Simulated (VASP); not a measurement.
Here is a VASP 6.6.1 calculation.

Contents of run.py:

```python
from ase.calculators.vasp import Vasp
from ase.dft.bandgap import bandgap
from ase.spacegroup import crystal

atoms = crystal(
    ['Pt', 'Ga'],
    basis=[[0.5, 0.0, 0.5], [0.0, 0.0, 0.0]],
    spacegroup=221,
    setting=1,
    cellpar=[3.90987758, 3.90987758, 3.90987758, 90.0, 90.0, 90.0],
    primitive_cell=True,
)
calc = Vasp(
    directory='calc',
    xc='rpbe',
    pp='PBE',
    setups={'base': 'minimal', 'Pt': '_GW', 'Ga': '_d_GW'},
    prec='Accurate',
    encut=550,
    ediff=1e-06,
    ismear=0,
    sigma=0.02,
    lreal=False,
    lasph=True,
    nelm=80,
    algo='Fast',
    isif=2,
    lwave=False,
    lcharg=True,
    lelf=True,
    lvhar=True,
    kpts=[7, 7, 7],
    gamma=True,
)
atoms.calc = calc

print('energy (eV):', atoms.get_potential_energy())
print('free energy (eV):', atoms.get_potential_energy(force_consistent=True))
print('forces (eV/A):')
print(atoms.get_forces())
print('stress (eV/A^3, Voigt):', atoms.get_stress())
print('Fermi level (eV):', calc.get_fermi_level())
gap, top, bottom = bandgap(calc)
print('band gap (eV):', gap, 'from (spin, k, band)', top, 'to', bottom)
```

Potentials or basis: VASP PAW PBE potentials, release 64 (Pt_GW, Ga_d_GW).

Run with:

```sh
$ python run.py
```

Question: Predict the band gap on the k mesh.

Answer: None (metal or under the smearing width).

Question: Estimate the pressure.

Answer: 8.8 GPa.

Caveat: the PAW data sets were made with another functional, which shifts forces and pressure a little. The run has no spin-orbit coupling, so splittings on Pt are missing.

Time and hardware: the RPBE single point behind this (4 atoms in its input) took 2.2 min of wall time on one MPI rank of AMD EPYC 7R43 (Zen 3). The host was shared with other jobs, which can slow a run.
